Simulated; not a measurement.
Crystal: NbB2.

```xyz
3
Lattice="3.0860 0.0000 0.0000 -1.5430 2.6726 0.0000 0.0000 0.0000 3.3060" Properties=species:S:1:pos:R:3 pbc="T T T"
Nb    0.0000    0.0000    0.0000
B     1.5430    0.8909    1.6530
B     0.0000    1.7817    1.6530
```

Base run:

```yaml
Program: an electronic-structure code
Functional: PBEsol
Potentials_or_basis: built-in PAW
Cutoff: "420 eV (not typed: the program's choice for these potentials)"
k_mesh: 10 × 10 × 8
Occupations: fermi-dirac, width 0.05 eV
Spin: no spin polarisation
```

Its results: band gap on the k mesh none (metal or under the smearing width); pressure 0.5 GPa.

The run is repeated on the same cell with these changes: hubbard terms from none to Nb d U = 8 eV; hubbard projectors from none to ortho-atomic (the default). What comes out?

Band gap on the k mesh none (metal or under the smearing width); pressure 3.5 GPa.

Caveats: the PAW data sets come from PBE, with cores solved anew for the run's functional, which leaves a small shift of forces and pressure; U without spin polarisation on a metal has little footing (some runs); the U is typed as a test and isn't derived for this compound (some runs).

Wall-clock times with 3 atoms in the input: PBEsol band structure, 1.1 s; PBEsol+U band structure, 1.8 s. They ran on 2 threads of Intel Xeon 6975P-C (Granite Rapids). This isn't a like-for-like benchmark. The hosts were shared, and the program was a development build.
